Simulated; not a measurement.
**TaF3 under changes of volume**

One of the cells (14.843 Å³/atom); the others are scaled copies at fixed shape and fractional positions:

```xyz
4
Lattice="3.9012 0.0000 0.0000 0.0000 3.9012 0.0000 0.0000 0.0000 3.9012" Properties=species:S:1:pos:R:3 pbc="T T T"
Ta    0.0000    0.0000    0.0000
F     0.0000    0.0000    1.9506
F     0.0000    1.9506    0.0000
F     1.9506    0.0000    0.0000
```

| Item | Value |
| --- | --- |
| Program | unnamed code |
| Functional | LDA |
| Potentials or basis | built-in PAW |
| Cutoff | 420 eV (not typed: the program's choice for these potentials) |
| k mesh | 7 × 7 × 7 |
| Occupations | fermi-dirac, width 0.05 eV |
| Spin | no spin polarisation |

```csv
volume (Å³/atom),energy over the lowest point (meV/atom),pressure (GPa)
13.953,180.06,29.2
14.250,130.82,24.2
14.547,90.41,19.7
14.843,57.95,15.7
15.140,?,?
15.437,13.36,8.7
15.734,0.00,5.7
```

Task: What does the run at 15.140 Å³/atom give?

Result: Energy over the lowest point 32.40 meV/atom; pressure 12.0 GPa.

Worked out: A Birch-Murnaghan fit of order 3 (a polynomial in V^(-2/3)) to the other rows has no minimum within the range. It gives 32.47 meV/atom at 15.140 Å³/atom, against the run's 32.40, and -dE/dV = 12.0 GPa, against 12.0.

Energies are extrapolated to zero smearing.

Caveats: the PAW data sets come from PBE, with cores solved anew for the run's functional, which leaves a small shift of forces and pressure.

Timing: 7 timed runs behind this (LDA single point; inputs of 4 atoms) took 0.53 to 0.71 s of wall time each (median 0.58 s), on 2 threads of Intel Xeon 6975P-C (Granite Rapids). Launch command: `dft run input.yaml --threads 2 --pin off --max-ram 5632MiB --backend cpu --events-out ev --progress --plain --runs-dir out`. The hosts were shared, so the times are rough. The program was a development build.
